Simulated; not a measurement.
# MnPd (P4/mmm): further runs, part 2 of 2

The steps go on from the part before.

## (3) Relaxation of cell and atoms, BLYP, collinear spin, ferromagnetic start

input.yaml

```yaml
crystal:
  lattice:
    - [2.877, 0.0, 0.0]
    - [0.0, 2.877, 0.0]
    - [0.0, 0.0, 3.585]
  atoms:
    - { symbol: Pd, position: [0.5, 0.5, 0.5] }
    - { symbol: Mn, position: [0.0, 0.0, 0.0], spin: 4.0 }
hamiltonian:
  xc: blyp
  pseudopotentials: { kind: paw }
magnetization:
  spin_polarized: true
kpoints:
  mp_grid: { grid: [9, 9, 8] }
scf:
  occupations: { method: fermi_dirac, width: 0.05 }
output:
  forces: true
  stress: true
relax:
  f_tol: 0.01
  max_steps: 40
  cell: { stress_tol: 0.05 }
```

Potentials or basis: built-in PAW.

The run is started by

```console
dft run input.yaml --threads 2 --pin off --max-ram 5632MiB --backend cpu --events-out ev --progress --plain --runs-dir out
```

Wall time 13 s (2 threads of Intel Xeon 6975P-C (Granite Rapids), shared host); peak memory 0.46 GiB.

It converged, with:

```yaml
Free_energy: -10894.0830 eV
Relaxed_volume: 15.99 Å³/atom
Relaxed_cell: a = 3.045 Å, b = 3.045 Å, c = 3.451 Å, α = 90.00°, β = 90.00°, γ = 90.00°
Space_group_after_relaxing_to_0.05_Å: P4/mmm (No. 123)
Energy_gained_by_relaxing: 48.8 meV/atom
Ionic_steps: 8
Pressure_after_relaxing: 0.0 GPa
Net_moment: 4.44 μB per cell
Absolute_moment: 4.52 μB per cell
Site_moments: Pd +0.36; Mn +3.98 μB
```

Step by step:
```csv
step,energy change (eV),largest force (eV/Å),volume (Å³)
1,0.0000,0.0000,29.67
2,-0.0853,0.0000,32.58
3,-0.0941,0.0000,32.14
4,-0.0961,0.0000,31.99
5,-0.0961,0.0000,31.96
6,-0.0975,0.0000,31.96
7,-0.0976,0.0000,31.99
8,-0.0976,0.0000,31.99
```

Final structure:
```yaml
crystal:
  lattice:
    - [3.04451, 0.00000, 0.00000]
    - [0.00000, 3.04451, 0.00000]
    - [0.00000, 0.00000, 3.45090]
  atoms:
    - { symbol: Pd, position: [0.50000, 0.50000, 0.50000] }
    - { symbol: Mn, position: [0.00000, 0.00000, 0.00000] }
```

Caveat: the plane-wave basis is chosen anew once the cell has moved, so the energies of steps on either side of that aren't comparable; the PAW data sets come from PBE, with cores solved anew for the run's functional, which leaves a small shift of forces and pressure. Zero-point motion and thermal expansion aren't in these numbers.

## (4) Single point, PBE, collinear spin, ferromagnetic start

Changes to input.yaml since step 3:

```diff
@@ -9,3 +9,3 @@
 hamiltonian:
-  xc: blyp
+  xc: pbe
   pseudopotentials: { kind: paw }
@@ -16,3 +16,3 @@
 scf:
-  occupations: { method: fermi_dirac, width: 0.05 }
+  occupations: { method: gaussian, width: 0.012 }
 output:
@@ -20,5 +20,2 @@
   stress: true
-relax:
-  f_tol: 0.01
-  max_steps: 40
-  cell: { stress_tol: 0.05 }
+  eigenvalues: true
```

Potentials or basis: built-in PAW.

The run is started by

```console
dft run input.yaml --threads 2 --pin off --max-ram 5632MiB --backend cpu --events-out ev --progress --plain --runs-dir out
```

Output:

```text
Warning: RAYON_NUM_THREADS=2 ignored (pool sized by the plan → 2); use --threads N
Engine: dft, x86_64-unknown-linux-gnu
Pseudopotentials: kind: paw
Pseudopotential: Pd, paw, valence charge 18, recommended cutoff 420 eV (normal), Pd.paw
Pseudopotential: Mn, paw, valence charge 15, recommended cutoff 420 eV (normal), Mn.paw
Functional definition: PBE
  parameter kappa = 0.804
  parameter beta = 0.06672455060314922
  exchange = pbe_x(kappa = kappa, mu = beta*pi^2/3)
  correlation = pbe_c(beta = beta)
Crystal: 2 atoms, lattice volume = 29.674 Å³
Basis set: ecut = 420 eV, 575 PW (Γ), exchange–correlation on 40×40×48 points (8 copies of the dense FFT grid, shifted against one another)
Bands: 23, of which v1, the nominal top of the filled ones, is band 17 counted from 1 (16 counted from 0)
Symmetry: 16 space group operations
Space group: P4/mmm (ITA 123), of the structure as read, at distance tolerance 3.1e-5 Å
Magnetic group: BNS 123.339 (UNI 999), of the structure as read, at distance tolerance 3.1e-5 Å
k-points: 75 of 648
Non-local potential: Pd, projectors of the file, l = 0: 2, l = 1: 2, l = 2: 2, l = 3: 1
Non-local potential: Mn, projectors of the file, l = 0: 3, l = 1: 2, l = 2: 3, l = 3: 1
PAW form: soft (Blöchl's): semilocal exchange-correlation on the pseudo side does not see the compensation charge
PAW one-centre angular grid: Pd, 590 points (default); XC on 64 Gauss nodes
PAW one-centre angular grid: Mn, 590 points (default); XC on 64 Gauss nodes
Initial density: superposition of atomic densities (chi_scale 0.1, normalization cell)
[... 25 lines left out ...]
Free energy (F): -10871.997140 eV
Harris-Foulkes:  -10871.997140 eV  (|F-HF|=1.84e-10)
Internal energy: -10871.997074 eV  (E = F + TS)
E sigma→0 (E₀):  -10871.997107 eV
Entropy (-TS):   -0.000066 eV (-0.033 meV/atom)
Fermi energy:    17.338855 eV
--- Per-component energies (eV) ---
  E_band       = -390.954905
  E_kinetic    = 814.435135
  E_local      = -3695.199748  (includes V_loc(G=0)·N_el)
  E_nonlocal   = 464.871060
  E_hartree    = 1507.223919
  E_xc         = -281.294337
  E_vxc        = -355.671430  (∫ρ·V_xc dr)
  E_paw        = -5054.144973  (= ΣΔE_a)
  E_vpaw       = -633.839671  (= ΣTr[D̂ρ^β])
  E_aug_tail   = 0.000195  (compensation charges beyond the density's cutoff)
  E_ewald      = -4627.888324
  E_smearing   = -0.000066  (= −TS)
  E_closure    = 0.000000  (closes the sum)
  Σ components = -10871.997140   (vs F -10871.997140, Δ=0.00e0)
--- Forces (eV/Å), atoms counted from 1 ---
  atom   1  Pd     0.00000000     0.00000000     0.00000000
  atom   2  Mn    -0.00000000     0.00000000     0.00000000
  max |Σ_I F_I| component: 9.88e-29 eV/Å
--- Stress (GPa, compression-positive) ---
        4.638426       0.000000       0.000000
        0.000000       4.638426       0.000000
        0.000000       0.000000      -0.305266
  P = ⅓ Tr σ = 2.9905 GPa (29.905 kbar)
--- Band table (eV; the first three rows and the last of 150) ---
  k-point 0 ↑: bands = ["-67.3265", "-63.7074", "-33.1000", "-32.9873", "-32.9873", "-32.4049", "-32.3986", "-32.3986", "9.4748", "12.0009", "12.2048", "14.1733", "14.1733", "14.9252", "15.1783", "15.9364", "16.5871", "16.8535", "16.8535", "21.2223", "27.7221", "27.7221", "28.1725"]
  k-point 1 ↑: bands = ["-67.3264", "-63.7075", "-33.0967", "-32.9855", "-32.9855", "-32.4108", "-32.4003", "-32.4003", "9.6874", "12.0850", "12.2841", "14.2322", "14.2322", "14.8165", "15.2279", "15.8761", "16.5291", "16.6846", "16.6846", "20.2108", "28.1262", "28.1262", "29.3915"]
  k-point 2 ↑: bands = ["-67.3261", "-63.7076", "-33.0885", "-32.9812", "-32.9812", "-32.4252", "-32.4046", "-32.4046", "10.2979", "12.2870", "12.5089", "14.4087", "14.4087", "14.5215", "15.3706", "15.7129", "16.2594", "16.2594", "16.3662", "18.3017", "29.2470", "29.2470", "31.7447"]
  k-point 74 ↓: bands = ["-66.9815", "-59.4452", "-32.7671", "-32.7667", "-32.7233", "-28.3298", "-28.3295", "-28.2523", "12.9644", "13.4449", "13.5070", "15.8491", "16.2852", "16.3676", "16.8059", "17.4827", "19.6613", "20.3402", "24.4036", "24.4406", "25.7765", "25.7975", "26.8671"]
```

It took 2.3 s on 2 threads of Intel Xeon 6975P-C (Granite Rapids), shared host; peak memory 0.44 GiB.

What came out:

```yaml
Free_energy: -10871.9971 eV
Pressure: 3.0 GPa
Band_gap_on_the_k_mesh: none (metal or under the smearing width)
Net_moment: 4.36 μB per cell
Absolute_moment: 4.46 μB per cell
Site_moments: Pd +0.35; Mn +3.90 μB
```

Stress tensor (GPa, compression positive):
```
 4.64  0.00  0.00
 0.00  4.64  0.00
 0.00  0.00 -0.31
```

## (5) Overview

| task | level | cell | smearing | gap on the mesh (eV) | pressure (GPa) | moment (μB) | relaxed volume (Å³/atom) |
| --- | --- | --- | --- | --- | --- | --- | --- |
| relaxation of cell and atoms | revPBE | relaxed | fermi-dirac 0.05 eV | none | 0.0 | 4.47 | 15.55 |
| relaxation of cell and atoms | BLYP | relaxed | fermi-dirac 0.05 eV | - | 0.0 | 4.44 | 15.99 |
| single point | PBE | as given | gaussian 0.012 eV | none | 3.0 | 4.36 | - |

Alike in all rows: potentials or basis built-in PAW; spin collinear, ferromagnetic start; k mesh 9 × 9 × 8; cutoff (eV) 420.

Caveats: the plane-wave basis is chosen anew once the cell has moved, so the energies of steps on either side of that aren't comparable (some runs); the PAW data sets come from PBE, with cores solved anew for the run's functional, which leaves a small shift of forces and pressure (some runs).

Total energies depend on the potentials used, so only differences within one code and one set of settings carry meaning.
